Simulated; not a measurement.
VSe$_{2}$, DFT, PBE, all-electron LAPW, scalar-relativistic, on 1 thread of Intel(R) Xeon(R) Platinum 8259CL CPU @ 2.50GHz (Skylake/Cascade Lake) (shared host).

Command: `dft run input.yaml --threads 1 --pin off --max-ram 2560MiB --backend cpu --events-out ev --progress --plain --runs-dir out`

```yaml
crystal:
  lattice:
    - [3.536, 0.0, 0.0]
    - [-1.768, 3.0622658278, 0.0]
    - [0.0, 0.0, 6.004]
  atoms:
    - { symbol: V, position: [0.0, 0.0, 0.0] }
    - { symbol: Se, position: [0.333333333, 0.666666667, 0.2552] }
    - { symbol: Se, position: [0.666666667, 0.333333333, 0.7448] }
kpoints:
  mp_grid: { grid: [8, 8, 5] }
scf:
  occupations: { method: fermi_dirac, width: 0.0816 }
hamiltonian:
  xc: pbe
  pseudopotentials: { kind: all_electron, lapw: { basis_error: 0.001 } }
output:
  forces: true
  stress: true
  eigenvalues: true
```

Task: How large is the problem that the program sets up?

Result: 40 irreducible k-points, 665 plane waves at Γ, 37 bands.

Task: About how long does it take?

Result: 25 s of wall time for 8 SCF iterations. Times on shared machines scatter by tens of per cent.
